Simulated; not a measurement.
**H4OF2: O-17 NMR of the central transition**

Cell: a COD entry whose atoms were relaxed with PBE, the cell held.

```cif
data_H4OF2
_symmetry_space_group_name_H-M 'P2_1/c'
_symmetry_Int_Tables_number 14
_cell_length_a 3.4710
_cell_length_b 6.0090
_cell_length_c 11.3700
_cell_angle_alpha 90.000
_cell_angle_beta 96.800
_cell_angle_gamma 90.000
loop_
_atom_site_label
_atom_site_type_symbol
_atom_site_symmetry_multiplicity
_atom_site_Wyckoff_symbol
_atom_site_fract_x
_atom_site_fract_y
_atom_site_fract_z
H1 H 4 e 0.0789 0.3511 0.3851
H5 H 4 e 0.2669 0.3059 0.0555
H9 H 4 e 0.3323 0.3970 0.1972
H13 H 4 e 0.5969 0.1845 0.1543
O O 4 e 0.4618 0.3324 0.1278
F21 F 4 e 0.1951 0.4868 0.3038
F25 F 4 e 0.9774 0.2508 0.4474
```

One atom of each set is listed.

The numbers come from a DFT calculation (PBE, plane waves and PAW, scalar-relativistic, 420 eV cutoff, Γ-centred 6×4×2 k-points, Fermi–Dirac smearing 0.02 eV).

O-17 has I = 5/2 and Q = -25.58 mb (Pyykkö 2018); at 9.4 T its Larmor frequency is ν₀ = 54.3 MHz. Only the quadrupole interaction is simulated: positions count from each site's isotropic chemical shift, and J coupling is left out, as are shift anisotropy and dipolar coupling, which fast spinning averages.

(1) Give C_Q, η, the quadrupolar product P_Q = |C_Q|(1 + η²/3)^½, the second-order isotropic shift and the breadth of the pattern (fast magic-angle spinning) for each O site.

Answers

(1) 

```json
{"site": "O", "first shell": "3 H at 1.01–1.03 Å", "C_Q (MHz)": "8.02", "η": "0.10", "P_Q (MHz)": "8.03", "δ_QIS (ppm)": "-131", "breadth (kHz)": "15.7"}
```

δ_QIS = −(ν_Q²/30ν₀²)[I(I+1) − 3/4](1 + η²/3) × 10⁶ ppm with ν_Q = 3|C_Q|/[2I(2I−1)]; it falls as 1/B₀² in ppm, and the breadth as 1/B₀ in kHz.

The broadest static pattern spans 40 kHz. The table holds for spinning faster than that; slower spinning leaves sidebands.

At O V_zz stands upright on the plane through its three neighbours (within 2°).

The entry's hydrogen positions were far off; the other atoms hardly move on relaxation.

Run time: the run behind this (28 atoms in its input) took 3.1 min of wall time on one thread of Arm Neoverse V2. Command: `dft run input.yaml --threads 1 --pin off --max-ram 3072MiB --backend cpu --events-out ev --progress --plain --runs-dir out`. The host was shared, so the time is rough. The program was a development build.
